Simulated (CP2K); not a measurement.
Crystal: SrNbO3.

```
Nb Sr O
1.0
     4.06969    0.00000    0.00000
     0.00000    4.06969    0.00000
     0.00000    0.00000    4.06969
Nb Sr O
1 1 3
Direct
  0.00000 0.00000 0.00000
  0.50000 0.50000 0.50000
  0.50000 0.00000 0.00000
  0.00000 0.00000 0.50000
  0.00000 0.50000 0.00000
```

The cell comes from a database or a generator and needn't be the stable form of this composition.

Base run:

- Program: CP2K 2026.2
- Functional: PBEsol
- Potentials or basis: GTH_SOC_POTENTIALS Nb GTH-PBE-q13, Sr GTH-PBE-q10, O GTH-PBE-q6; DZVP-MOLOPT-SR-GTH basis
- Density cutoff: 8163 eV
- k mesh: 7 × 7 × 7
- Occupations: fermi-dirac, width 0.05 eV
- Spin: spin-orbit coupling, no magnetisation

Its results: pressure -5.4 GPa.

Question: The run is repeated on the same cell with these changes: functional from PBEsol to r2SCAN; density cutoff from 8163 eV to 12245 eV; cutoff of the grids from 600 Ry to 900 Ry. What comes out?

Answer: Pressure -3.8 GPa.

Caveats: the potentials were made for another functional, which shifts forces and pressure; the basis of atomic orbitals isn't converged, which shifts pressures, moduli and gaps.

Wall-clock times with 5 atoms in the input: PBEsol band structure with spin-orbit coupling, 31 s; r2SCAN band structure with spin-orbit coupling, 62 s. They ran on 4 MPI ranks of Arm Neoverse V2. Each time covers all that its run computed. The hosts were shared with other jobs, which can slow a run.
